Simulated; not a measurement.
A crystal relaxed with r2SCAN+rVV10 in a PAW code has space group P-3m1 (No. 164) and a = 3.851 Å, c = 5.895 Å.

```
atom  site       x       y       z
  Xx    2d  0.6667  0.3333  0.7567
   O    2d  0.6667  0.3333  0.3685
   O    1a  0.0000  0.0000  0.0000
```

With r2SCAN the valence top lies at M and the conduction bottom at L, 1.48 eV higher; the smallest vertical gap, at L, is 1.92 eV. HSE06 gives an indirect gap of 1.97 eV, from M to L; the least direct gap is 2.41 eV at L. With PBE the valence top lies at M and the conduction bottom at L, 1.13 eV higher; the smallest vertical gap, at L, is 1.59 eV. Meshes: r2SCAN 12×12×4, HSE06 6×6×4, PBE 12×12×4. r2SCAN's ε∞ is 7.7 along x and y, 7.5 along z.

Problem. Which element is Xx?
A. P
B. As
C. Sb
D. Bi

Solution. D. Xx is Bi: a 5-atom cell of Bi2O3 (P-3m1) from a materials database. Bi is surrounded by 7 O at 2.29–2.65 Å; O is surrounded by 4 Bi at 2.29–2.34 Å; O is surrounded by 6 Bi at 2.65 Å.

Calculated for a static, non-magnetic cell.

Spin-orbit coupling is left out; in compounds of Pb, Bi, Tl or Hg it can lower a gap by up to about 1 eV, split its edges or invert the bands.

The meshes of the hybrids are coarse, so their gaps aren't converged to the digits shown.

Timing: 7 timed runs behind this (inputs of 5 atoms) took 2.8 to 81 s of wall time each (median 37 s), on 4 threads of Arm Neoverse V2. Among them: PBE band structure, 2.8 s; r2SCAN single point, 5.6 s; r2SCAN+rVV10 relaxation, 37 s; HSE06 single point, 72 s. This isn't a like-for-like benchmark. The hosts were shared, so the times are rough. The program was a development build.
